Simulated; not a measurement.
# Ga2Cu: tests of the settings

One table from this session's results is given with a row withheld; the runs are named, their logs left out.

Computed with an electronic-structure code (DFT PBE, scalar-relativistic, plane waves, PAW, unless a step's input says otherwise).

1 further run of the same task is left out (for a broken database entry).

## The system as given

It takes space group P4/mmm (No. 123, tetragonal). The conventional cell has a = 2.830 Å, b = 2.830 Å, c = 5.839 Å, α = 90.00°, β = 90.00°, γ = 90.00°. Ga (site symmetry 4mm) has 1 Ga at 2.39 Å and 4 Cu at 2.64 Å as nearest neighbours. Cu (site symmetry 4/mmm) has 8 Ga at 2.64 Å and 4 Cu at 2.83 Å as nearest neighbours.

As a file:

```xyz
3
Lattice="2.8300 0.0000 0.0000 0.0000 2.8300 0.0000 0.0000 0.0000 5.8390" Properties=species:S:1:pos:R:3 pbc="T T T"
Ga    1.4150    1.4150    1.7225
Ga    1.4150    1.4150    4.1165
Cu    0.0000    0.0000    0.0000
```

The structure comes from the Crystallography Open Database; it is used as listed.

## The base run, which the others are set against

input.yaml reads:

```yaml
crystal:
  lattice:
    - [2.83, 0.0, 0.0]
    - [0.0, 2.83, 0.0]
    - [0.0, 0.0, 5.839]
  atoms:
    - { symbol: Ga, position: [0.5, 0.5, 0.295] }
    - { symbol: Ga, position: [0.5, 0.5, 0.705] }
    - { symbol: Cu, position: [0.0, 0.0, 0.0] }
basis:
  ecutwfc: 420
kpoints:
  mp_grid: { grid: [14, 14, 8] }
hamiltonian:
  xc: pbe
scf:
  occupations: { method: gaussian, width: 0.1 }
output:
  forces: true
  stress: true
  eigenvalues: true
  populations: true
```

Its results, from an earlier run: -4730.4605 eV/atom at zero smearing, pressure 1.34 GPa, largest force 0.982 eV/Å, no gap on the mesh, in 8 SCF cycles and 4.6 s.

Set-up of the first run:

input.yaml reads:

```yaml
crystal:
  lattice:
    - [2.83, 0.0, 0.0]
    - [0.0, 2.83, 0.0]
    - [0.0, 0.0, 5.839]
  atoms:
    - { symbol: Ga, position: [0.5, 0.5, 0.295] }
    - { symbol: Ga, position: [0.5, 0.5, 0.705] }
    - { symbol: Cu, position: [0.0, 0.0, 0.0] }
basis:
  ecutwfc: 200
kpoints:
  mp_grid: { grid: [14, 14, 8] }
hamiltonian:
  xc: pbe
scf:
  occupations: { method: gaussian, width: 0.1 }
output:
  forces: true
  stress: true
  eigenvalues: true
```

Steps of the session up to this table: Plane-wave cutoff set to 200 eV; Plane-wave cutoff: 250 eV; Plane-wave cutoff set to 300 eV; Plane-wave cutoff: 350 eV; Plane-wave cutoff: 500 eV; Plane-wave cutoff: 600 eV.

One table of the session follows, with a row left open; its other results are not shown here.

It belongs to the step «What the plane-wave cutoff changes». 

```
cutoff (eV)  ΔE (meV/atom)  pressure (GPa)  largest change of a force component (eV/Å)
        200          10603           -0.66                                       0.117
        250              ?               ?                                           ?
        300            169            2.16                                       0.088
        350           9.98            1.42                                       0.001
        420           2.07            1.34                                       0.001
        500           0.32            1.34                                       0.000
        600           0.00            1.34                                       0.000
```

Estimate the missing values for cutoff (eV) = 250.

Worked estimate for «ΔE (meV/atom)». A straight line through the neighbours (200, 10603) and (300, 169) gives 10603 + (169 − 10603) × (250 − 200) / (300 − 200) = 5386; a parabola fitted to 3 rows on both sides gives 3700.

The run gave: ΔE (meV/atom): 1709; pressure (GPa): 4.85; largest change of a force component (eV/Å): 0.061. In «ΔE (meV/atom)» the line misses by +3677 and the parabola by +1991.

To keep in mind: The listed cell is far from this method's equilibrium (1.3 GPa, forces up to 0.98 eV/Å), so its values are not those of the relaxed crystal. The settings are coarse, so take the values as rough. Warnings in the runs' records: cutoff below recommended.

Run times: 7 of the runs behind this (PBE single point; inputs of 3 atoms) took 2.1 to 5.7 s of wall time each (median 2.8 s), on 2 threads (processor not recorded). The program was a development build.
